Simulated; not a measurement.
# MgHOF: field gradients at two levels of theory

Cell: a COD entry whose atoms were relaxed with PBE, the cell held.

Space group Pnma (No. 62); a = 10.1299, b = 3.0723, c = 4.6760 Å.

| site | Wyckoff | site symmetry | x | y | z |
| --- | --- | --- | --- | --- | --- |
| Mg | 4c | .m. | 0.1321 | 0.7500 | 0.5120 |
| H | 4c | .m. | 0.9320 | 0.7500 | 0.9183 |
| O | 4c | .m. | 0.4513 | 0.7500 | 0.7848 |
| F | 4c | .m. | 0.2053 | 0.2500 | 0.7575 |

One atom of each set is listed.

First run. All values are calculated (DFT, PBE, plane waves and PAW, scalar-relativistic, 420 eV cutoff, Γ-centred 3×7×5 k-points, Fermi–Dirac smearing 0.02 eV), not measured.

```tsv
site	V_zz (10²¹ V/m²)	η
Mg	-0.48	0.71
H	4.19	0.00
O	12.18	0.07
F	-3.39	0.37
```

Second run. The same atoms and settings, except that the functional is LDA.

Question: What does the second run give?

Answer: 

```
site   V_zz     η  change of V_zz
  Mg  -0.44  0.70           +0.04
   H   4.23  0.00           +0.04
   O  11.30  0.08           -0.88
   F  -3.37  0.36           +0.02
```

The largest change of V_zz is on O, from 12.18 to 11.30. In per cent, |V_zz| changes by +1 on H, -7 on O, 0 on F (all sites that start above 0.5).

For the second run: At this cell the principal stresses reach 5 GPa in size with LDA, which can matter for small gradients. The largest force is 0.6 eV/Å, so the atoms aren't at the calculated equilibrium and relaxing them would move these values.

Cost: of two timed runs behind this (inputs of 16 atoms), the shorter took 15 s of wall time and the longer 51 s, on one thread of Arm Neoverse V2. Launch command: `dft run input.yaml --threads 1 --pin off --max-ram 2560MiB --backend cpu --events-out ev --progress --plain --runs-dir out`. The hosts were shared, so the times are rough. The program was a development build.
